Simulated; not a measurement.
**Gd on a Pb site in TePb, calculated**

All numbers are calculated (PBE+U (Gd 6 eV), collinear spin, no spin-orbit coupling; PAW set soft_2, 420 eV, k-mesh 2×2×2 shifted by half a step), not measured. The host itself was relaxed with PBE.

The relaxed host crystal (Kohn–Sham gap 0.83 eV):

```xyz
2
Lattice="0.0000 3.2848 3.2848 3.2848 0.0000 3.2848 3.2848 3.2848 0.0000" Properties=species:S:1:pos:R:3 pbc="T T T"
Te    0.0000    0.0000    0.0000
Pb    3.2848    3.2848    3.2848
```

Supercell of 32 atoms, rows of the matrix [[1,1,-3],[-3,1,1],[1,1,1]] times the cell vectors; Gd on a Pb site at (0.500, 0.500, 0.500) in fractions of the cell above. Atoms are relaxed at the host's cell.

Distances from the Gd atom (Å), by shell of the perfect crystal:

```
shell  perfect crystal  relaxed, charge 0
 6 Te             3.28               3.18
```

```
charge  moment of the cell (μB)  moment on Gd (μB)  4f electrons on Gd  gap of the cell on the mesh (eV)                                carriers
     0                     7.52               7.08                 7.0                              0.00  in a band of the host or near its edge
```

On this mesh the host's own supercell has a gap of 1.69 eV.

Task: What do these numbers say about the valence and the carriers?

Result: At charge 0 a carrier lies in a band of the host or at its edge (levels aligned by the semicore states), so it isn't shown to be bound to the defect (semilocal functionals spread carriers too far and can miss a bound one), and no level is taken from that state.

No formation energy is given, since the elements' reference energies were found without the U used here.

Relaxed cell at charge 0:

```
TePb Gd_Pb charge 0
1.0
    -6.5696   -6.5696    6.5696
     6.5696   -6.5696   -6.5696
     6.5696    6.5696    6.5696
Te Gd Pb
16 1 15
Direct
  0.2500 0.5080 0.2580
  0.0080 0.5080 0.5000
  0.5000 0.2500 0.2500
  0.2500 0.2500 0.5000
  0.0000 0.2500 0.7500
  0.7500 0.5000 0.7500
  0.5000 0.5000 0.0000
  0.0080 0.7500 0.2580
  0.7500 0.0000 0.2500
  0.4920 0.9920 0.5000
  0.2500 0.9920 0.7420
  0.0000 0.0000 0.0000
  0.7500 0.2500 0.0000
  0.7500 0.7500 0.5000
  0.4920 0.7500 0.7420
  0.2500 0.7500 0.0000
  0.2500 0.7500 0.5000
  0.9993 0.7500 0.7507
  0.5007 0.4993 0.5000
  0.2500 0.4993 0.7507
  0.9993 0.4993 0.9987
  0.7500 0.7500 0.0000
  0.5007 0.7500 0.2493
  0.9993 0.0007 0.5000
  0.7500 0.2500 0.5000
  0.5007 0.2513 0.7507
  0.2500 0.2500 0.0000
  0.9993 0.2487 0.2493
  0.7487 0.4993 0.2493
  0.7513 0.0007 0.7507
  0.5007 0.0007 0.0013
  0.2500 0.0007 0.2493
```

Caveats: bands were filled unevenly over the k points at some point of the run; open f or d shells may hold a state above the lowest; semilocal functionals make gaps too small, which shifts levels too; small supercell, so energies and levels can be off by tenths of an eV; the atoms kept the symmetry of the start, so a distorted state could lie lower.

The 7.0 4f electrons and the local moment of 7.08 μB show a half-filled 4f shell. That count alone doesn't fix the valence, since divalent Gd with an extra 5d electron would share it. Together with the carrier in a host band, however, it points to Gd³⁺ on a Pb²⁺ site, with the surplus electron probably in Pb 6p-derived conduction states, making Gd a donor. The shortening of the Gd–Te distances from 3.28 to 3.18 Å fits the smaller, more highly charged ion.

The cell moment of 7.52 μB exceeds that of the 4f shell by only part of a Bohr magneton, which suggests an itinerant electron partly polarised by exchange with the 4f spin, not a fully polarised localised one.

The host gap of 0.83 eV is much too wide for PbTe, a narrow-gap semiconductor, most likely because spin-orbit coupling, which lowers the Pb 6p conduction edge, is absent. The still wider gap on the supercell mesh suggests that the band-edge valleys at L are missed, so the carrier's polarisation needn't match that of electrons at the true band minimum.

Timing: 5 of the runs behind this took 1.2 s to 2.4 min of wall time each (median 11 s), on 8 threads of Arm Neoverse V1. For example: PBE cell relaxation (2 atoms), 1.4 s; PBE single point (32 atoms), 11 s; PBE phonon run, 21 s; PBE+U relaxation (32 atoms), 2.4 min. Launch command: `dft run input.yaml --threads 8 --pin off --max-ram 14336MiB --backend cpu --events-out ev --progress --plain --runs-dir out`. This isn't a like-for-like benchmark. The machines were shared with other jobs. The program was a development build.
